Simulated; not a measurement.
Cells of relaxed bulk Ni3Ge (Pm-3m, 11.45 Å³/atom, gap on the mesh 0.00 eV) whose upper half is shifted onto another sublattice; atoms and the cell's height are relaxed. Energies are the mean of the cell's two boundaries over the bulk on a matched mesh.

Theory: DFT PBE, scalar-relativistic, plane waves, PAW.

Cutoff 420 eV, Gaussian smearing of 0.10 eV, energies at zero smearing, symmetry of each start kept, no spin polarisation.

```tsv
start	atoms	k mesh	boundary energy (mJ/m²)	boundary energy on a denser mesh (mJ/m²)	excess width (Å)	gap on the mesh (eV)	denser mesh
(001), shift by [0.5, 0.5, 0] of the cube	16	10×10×3	498	498	-0.02	0	16×16×6
(001), shift by [0.5, 0, 0.5] of the cube	16	10×10×3	689	687	0.09	0	16×16×6
```

Spin polarisation was left out, and a magnetic state may lie lower.

Small energy differences in metals hang on the k mesh (about 10 mJ/m² or 1 to 2 meV/atom on the mesh of the relaxation).

Cost: 2 runs of about 19 core-minutes in all, on Intel Xeon Platinum 8488C (Sapphire Rapids) (shared hosts).